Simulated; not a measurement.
The elements of this relaxed crystal are hidden behind letters.

```
lattice vectors (Å)
   4.0492    0.0000    0.0000
  -2.0246    3.5067    0.0000
   0.0000    0.0000    6.6730
fractional positions
X 0.3333 0.6667 0.9999
X 0.6667 0.3333 0.4999
Z 0.3333 0.6667 0.3741
Z 0.6667 0.3333 0.8741
```

The calculation used an electronic-structure code, DFT PBE, scalar-relativistic, plane waves, PAW. Plane waves to 420 eV, a 12×12×6 mesh through Γ for the 4-atom cell and 0.02 eV Gaussian smearing; no spin polarisation.

| Property | Result |
| --- | --- |
| Space group | P6_3mc (No. 186) |
| Conventional cell | a = 4.049 Å, c = 6.673 Å |
| Volume per atom | 23.69 Å³ |
| Density | 5.07 g/cm³ |
| Formation energy | −0.340 eV/atom |
| Gap on the 12×12×6 mesh of the 4-atom cell | 0.18 eV |

Energies are uncorrected and count from the elements' standard states at the same level.

Q: X is a p-block element of period 4 and Z is a p-block element of period 4. Which elements are they?

A: X = Ga, Z = As, so the formula is GaAs, here in the wurtzite type. Density times volume gives a mean mass of 5.07 × 23.69/1.6605 = 72.3 u per atom, and this set has 72.3 u. Around Ga lie 4 As at 2.48–2.50 Å; around As lie 4 Ga at 2.48–2.50 Å. Swapping Ga and As gives the same structure, so either order is right.

Kohn–Sham gaps at this level usually fall short of measured ones. Symmetry constrained the relaxation, so the result can be a saddle point.

Wall-clock times with 4 atoms in the input, where recorded: PBE single point, 6.2 s; PBE cell relaxation, 1.7 min. They ran on one thread of Arm Neoverse V2. Launch command: `dft run input.yaml --threads 1 --pin off --max-ram 2560MiB --backend cpu --events-out ev --progress --plain --runs-dir out`. The times give a sense of scale, and aren't a controlled comparison. The hosts were shared, so the times are rough. The program was a development build.
